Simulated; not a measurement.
Wanted: the native input for a run.

* Task: optical spectrum
* Functional: r2SCAN50
* Dispersion: D3(BJ)
* Potentials or basis: built-in PAW
* Cutoff: 500 eV (not typed: the program's choice for these potentials)
* k mesh: 5 × 5 × 4
* Occupations: fermi-dirac, width 0.1 eV
* Spin: no spin polarisation
* Broadening: 0.05 eV

Crystal: PbO (Litharge).

```
Pb O
1.0
     3.99000    0.00000    0.00000
     0.00000    3.99000    0.00000
     0.00000    0.00000    5.01000
Pb O
2 2
Direct
  0.50000 0.00000 0.76000
  0.00000 0.50000 0.24000
  0.50000 0.50000 0.00000
  0.00000 0.00000 0.00000
```

The input as run:

input.yaml

```yaml
crystal:
  lattice:
    - [3.99, 0.0, 0.0]
    - [0.0, 3.99, 0.0]
    - [0.0, 0.0, 5.01]
  atoms:
    - { symbol: Pb, position: [0.5, 0.0, 0.76] }
    - { symbol: Pb, position: [0.0, 0.5, 0.24] }
    - { symbol: O, position: [0.5, 0.5, 0.0] }
    - { symbol: O, position: [0.0, 0.0, 0.0] }
hamiltonian:
  xc: r2scan50
  pseudopotentials: { kind: paw }
  dispersion: d3bj
kpoints:
  mp_grid: { grid: [5, 5, 4] }
scf:
  occupations: { method: fermi_dirac, width: 0.1 }
  n_extra_bands: 16
output:
  eigenvalues: true
  optics: { e_range: [0, 14], sigma: 0.05 }
```

Potentials or basis: built-in PAW.

The run is started by

```console
$ dft run input.yaml --threads 2 --pin off --max-ram 5632MiB --backend cpu --events-out ev --progress --plain --runs-dir out
```

Results of the run:

| Item | Value |
| --- | --- |
| Band gap on the k mesh | 4.46 eV, indirect (least direct gap 5.82 eV) |

Caveat: this version of the program is known to err on some quantities of such runs, which are left out of the summary and shouldn't be taken from the log; odd divisions of the mesh miss points on the zone boundary, where band edges often lie, so the gap on the mesh can be too wide; spin-orbit coupling is left out, which as a rule narrows the gap of such compounds by several tenths of an eV; the dispersion damping was fitted for another functional or another form of the correction.

Wall time 3.1 min on 2 threads of Intel(R) Xeon(R) Processor @ 2.50GHz (Skylake/Cascade Lake) (shared host), peak memory 2.5 GiB.
